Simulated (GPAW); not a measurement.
# Zn (P-1) in GPAW: relaxation of the atoms with vdW-DF2

Aim: the relaxation of the atoms of Zn with vdW-DF2.

Program: GPAW 26.7.0. These are calculated values, not measurements. Logs are shortened: lines on timing, memory, paths and dates and some standing lists are left out, and cuts for length are marked. The log counts tension as positive stress, the text compression.

## Step 1: The cell of the first run

The typed cell holds 2 atoms: a = 3.018 Å, b = 3.112 Å, c = 3.041 Å, α = 90.33°, β = 87.95°, γ = 89.82°.

This isn't the form of Zn at room conditions, which is hcp.

## Step 2: Relaxation of the atoms, vdW-DF2

Contents of run.py:

```python
from ase import Atoms
from ase.io import write
from ase.optimize import BFGS
from ase.units import Bohr
from gpaw import GPAW, PW
from gpaw.elf import elf_from_dft_calculation

atoms = Atoms(['Zn', 'Zn'],
              cell=[[-0.00488056, -3.01739289, -0.05414719],
                    [-3.11229509, -0.00488056, 0.00884032],
                    [0.00884032, -0.05414719, -3.04092223]],
              scaled_positions=[[0.49513963, 0.5027151, 0.50795587],
                                [0.00486037, 0.9972849, 0.99204413]],
              pbc=True)

calc = GPAW(mode=PW(600),
            xc={'name': 'vdW-DF2', 'backend': 'libvdwxc'},
            kpts={'size': (8, 7, 8), 'gamma': True},
            occupations={'name': 'fermi-dirac', 'width': 0.05},
            nbands=21,
            convergence={'density': 1e-05, 'energy': 1e-05},
            maxiter=150,
            txt='gpaw.txt')
atoms.calc = calc
opt = BFGS(atoms, trajectory='relax.traj', logfile='-')
done = opt.run(fmax=0.05, steps=60)
calc.write('gs.gpw')
write('result.traj', atoms)
print('Converged:', done)
print('Cell:', atoms.cell.cellpar().round(4))
print('Volume:', round(atoms.get_volume(), 4))
print(atoms.get_scaled_positions().round(5))

# fields on the real-space grid
write('density.cube', atoms, data=calc.get_pseudo_density() * Bohr**3)
write('potential.cube', atoms, data=calc.get_electrostatic_potential())
write('elf.cube', atoms, data=elf_from_dft_calculation(calc).data)
```

Potentials or basis: GPAW PAW data sets (gpaw-data 1.2.1), pw.

Started as:

```console
$ OMP_NUM_THREADS=1 python run.py
```

gpaw.txt:

```text
__  _  _
 | _ |_)|_||  |
 |__||  | ||/\| - 26.7.0

Input parameters:
  mode=PW(ecut=600.0),
  convergence={'density': 1e-05, 'energy': 1e-05},
  kpts=MonkhorstPack(size=(8, 7, 8), gamma=True),
  maxiter=150,
  nbands=21,
  occupations=Occupations(name='fermi-dirac', width=0.05),
  xc=XC(name='vdW-DF2', backend='libvdwxc')

Diagonalizing LCAO Hamiltonian
Converting LCAO to pw mode

           Zn

        Zn

Atoms  # Å, Bohr magnetons
|   | symbol |         x |         y |         z |    initial magnetic moments |
|---|--------|-----------|-----------|-----------|-----------------------------|
| 0 |     Zn | -1.562524 | -1.523989 | -1.567021 | ( 0.0000,  0.0000,  0.0000) |
| 1 |     Zn | -3.095099 | -0.073249 | -3.008176 | ( 0.0000,  0.0000,  0.0000) |

Unit cell  # Å
| periodic |         x |         y |         z |  lengths |    angles |
|----------|-----------|-----------|-----------|----------|-----------|
|      yes | -0.004881 | -3.017393 | -0.054147 | 3.017883 | 90.327658 |
|      yes | -3.112295 | -0.004881 |  0.008840 | 3.112311 | 87.952106 |
|      yes |  0.008840 | -0.054147 | -3.040922 | 3.041417 | 89.820427 |

Number of symmetries: 1
Symmetry operations  # r_c * U_cc + t_c -> r_c
|   | kind |            matrix            |
|---|------|------------------------------|
| 0 |  E   |  1, 0, 0,  0, 1, 0,  0, 0, 1 |

BZ-sampling:
  Number of BZ points: 448
  Number of IBZ points: 226

  Monkhorst-Pack size: [8, 7, 8]
  Monkhorst-Pack shift: [0.0625, 0.0, 0.0625]

K-points  # in reciprocal-cell coordinates
|     |                                coordinates |     weight |
|-----|--------------------------------------------|------------|
|   0 | (  0.00000000,   0.00000000,   0.00000000) | 0.00223214 |
|   1 | (  0.00000000,   0.00000000,   0.12500000) | 0.00446429 |
|   2 | (  0.00000000,   0.00000000,   0.25000000) | 0.00446429 |
|   3 | (  0.00000000,   0.00000000,   0.37500000) | 0.00446429 |
|   4 | (  0.00000000,   0.00000000,   0.50000000) | 0.00223214 |
|   5 | (  0.00000000,   0.14285714,  -0.37500000) | 0.00446429 |
|   6 | (  0.00000000,   0.14285714,  -0.25000000) | 0.00446429 |
|   7 | (  0.00000000,   0.14285714,  -0.12500000) | 0.00446429 |
|   8 | (  0.00000000,   0.14285714,   0.00000000) | 0.00446429 |
|   9 | (  0.00000000,   0.14285714,   0.12500000) | 0.00446429 |
| ... |                                            |            |
| 225 | (  0.50000000,   0.42857143,   0.50000000) | 0.00446429 |

Plane wave coefficients: 970
Cutoff: 600.0 eV

Spin-components: 1 (collinear spins)
Bands:           21
Projectors:      12
Spin-degeneracy: 2
Datatype:        complex128

Parallelization:
  kpt:    1
  domain: 1
  band:   1

Density:
  Valence electrons: 24.0
  Components: 1
  Grid points: [18 18 18]
  Charge: 0.0  # |e|

Potential:
  Grid points: [18 18 18]

species:
  Zn:
    name:    Zinc
    Z:       30.0
    valence: 12
    core:    18
    charge:  0.0  # [|e|]
    compensation charges:
      type: gauss
      rc: 0.37  # [Å]
      lmax: 2
    cutoffs:
      filter: 2.14  # [Å]
      core: 2.28  # [Å]
    projectors
    | kind |    occ | energy [eV] | rcut [Å] |
    |------|--------|-------------|----------|
    |   4s |  2.000 |      -5.977 |    1.286 |
    |   4p |  0.000 |      -1.117 |    1.270 |
    |   3d | 10.000 |     -10.142 |    1.180 |
    |    s |        |      21.234 |    1.286 |
    |    p |        |      26.095 |    1.270 |
    |    d |        |      17.070 |    1.180 |

    Using partial waves for Zn as LCAO basis

Reference energy: -97722.653306  # eV

eigensolver:
  PPCG
  Converge bands: occupied
  niter=2

density mixing:
  MSR1-Mixer
  Pratt-step length: 0.05
  Maximum mixing coefficient: 0.75
  Old densities: 10
  SVD Regularization: 0.005
  Good broyden scale: 1.0
  Trust region scale: 1.0
  Backstep threshold: 4.0
  History deletion threshold: 6.0
  Fourier metric: weight=20.0, sigma=0.015

occupation numbers:
  Fermi-Dirac:
    width: 0.0500  # eV

poisson solver:
  ecut: 4800.0  # eV

xc functional:
  name: vdW-DF2 with libvdwxc
  Mode: serial
  Semilocal: GGA_X_RPW86+LDA_C_PW with 2 nearest neighbor stencil
  Local blocksize: 36 x 36 x 36
  PAW datasets: PBE

convergence criteria:
- Maximum integral of absolute [dens]ity change: 1e-05 electrons / valence electron
- Maximum [total energy] change in last 3 cyles: 1e-05 eV / valence electron
- Maximum integral of absolute [eigenst]ate change: 4e-08 eV^2 / valence electron
maximum number of iterations: 150

SCF iterations
|iter     | |      energy | eigst |  dens |
|---------|-|-------------|-------|-------|
|iter:   1| | -126.852942 | +0.30 |       |
|iter:   2| | -126.808566 | -2.61 | -1.55 |
|iter:   3| | -126.678840 | -1.68 | -1.60 |
|iter:   4| | -126.673326 | -2.99 | -2.10 |
|iter:   5| | -126.672365 | -2.76 | -2.35 |
|iter:   6| | -126.672361 | -4.31 | -3.34 |
|iter:   7| | -126.672369c| -4.62 | -3.64 |
|iter:   8| | -126.672369c| -6.95 | -4.45 |
|iter:   9| | -126.672369c| -8.16c| -4.86 |
|iter:  10| | -126.672369c| -7.88c| -5.12c|

Converged in 10 steps
Energy contributions relative to reference atoms: (reference = -97722.653306)

Energy contributions:
  Kinetic:           3.968073
  Coulomb:           0.964143
  Zero:             -0.164169
  External:          0.000000
  Xc:             -131.437549
  Entropy:          -0.005733
  Spinorbit:         0.000000
  ----------------------------
  Free energy:    -126.675236
  Extrapolated:   -126.672369

dipole moment: (-5.916489, 5.619639, -5.607257)  # |e|*Ang

Fermi level: 7.604
Eigenvalues  # (at kpt = [0.000, 0.000, 0.000])
| band index |      eig [eV] | occ [0-2] |
|------------|---------------|-----------|
|          0 |        -3.265 |     2.000 |
|        ... |               |           |
|          3 |        -0.752 |     2.000 |
|          4 |        -0.631 |     2.000 |
|          5 |        -0.613 |     2.000 |
|          6 |        -0.141 |     2.000 |
|          7 |        -0.086 |     2.000 |
|          8 |         0.134 |     2.000 |
[... 8 lines left out ...]
|         17 |        26.955 |     0.000 |
|         18 |        27.156 |     0.000 |
|        ... |               |           |
|         20 |        28.885 |     0.000 |

No gap
No difference between direct/indirect transitions

Forces  # eV/Ang
|        x |        y |        z |
|----------|----------|----------|
|  0.07039 | -0.13462 |  0.19880 |  # Zn   0
| -0.07039 |  0.13461 | -0.19880 |  # Zn   1
[... 123 lines left out ...]
Energy contributions:
  Kinetic:           3.900325
  Coulomb:           1.017965
  Zero:             -0.164204
  External:          0.000000
  Xc:             -131.430968
  Entropy:          -0.005586
  Spinorbit:         0.000000
  ----------------------------
  Free energy:    -126.682468
  Extrapolated:   -126.679675

dipole moment: (-5.979231, -5.913331, -5.933309)  # |e|*Ang

Fermi level: 7.602
Eigenvalues  # (at kpt = [0.000, 0.000, 0.000])
| band index |      eig [eV] | occ [0-2] |
|------------|---------------|-----------|
|          0 |        -3.264 |     2.000 |
|        ... |               |           |
|          3 |        -0.745 |     2.000 |
|          4 |        -0.630 |     2.000 |
|          5 |        -0.613 |     2.000 |
|          6 |        -0.138 |     2.000 |
|          7 |        -0.084 |     2.000 |
|          8 |         0.139 |     2.000 |
[... 8 lines left out ...]
|         17 |        26.948 |     0.000 |
|         18 |        27.152 |     0.000 |
|        ... |               |           |
|         20 |        28.883 |     0.000 |

No gap
No difference between direct/indirect transitions

Forces  # eV/Ang
|        x |        y |        z |
|----------|----------|----------|
|  0.00183 |  0.00695 |  0.00545 |  # Zn   0
| -0.00183 | -0.00695 | -0.00545 |  # Zn   1

# Writing to gs.gpw (mode='')
```

stdout:

```text
Step          Energy          fmax
BFGS:    0     -126.675236        0.250195
BFGS:    1     -126.676914        0.219156
BFGS:    2     -126.682468        0.009020
Converged: True
Cell: [ 3.0179  3.1123  3.0414 90.3277 87.9521 89.8204]
Volume: 28.5479
[[0.50038 0.50008 0.5003 ]
 [0.99962 0.99992 0.9997 ]]
```

It took 3.5 min on 1 thread of Arm Neoverse V1, shared host; peak memory 0.25 GiB.

What came out:

```yaml
Free_energy: -126.6825 eV
Energy_gained_by_relaxing: 3.7 meV/atom
Ionic_steps: 3
Largest_force_after_relaxing: 0.009 eV/Å
Band_gap_on_the_k_mesh: none (metal or under the smearing width)
```

Forces in eV/Å, atoms in the order of the input:
```
Zn   0.002  0.007  0.005
Zn  -0.002 -0.007 -0.005
```

The path:
```tsv
step	energy change (eV)	largest force (eV/Å)
1	0.0000	0.2502
2	-0.0017	0.2192
3	-0.0073	0.0090
```

Final structure:
```yaml
crystal:
  lattice:
    - [-0.00488, -3.01739, -0.05415]
    - [-3.11230, -0.00488, 0.00884]
    - [0.00884, -0.05415, -3.04092]
  atoms:
    - { symbol: Zn, position: [0.50038, 0.50008, 0.50030] }
    - { symbol: Zn, position: [0.99962, 0.99992, 0.99970] }
```

Caveat: the real-space grid changes only in steps as the cell moves; the PAW data sets were made with another functional, which shifts forces and pressure a little.
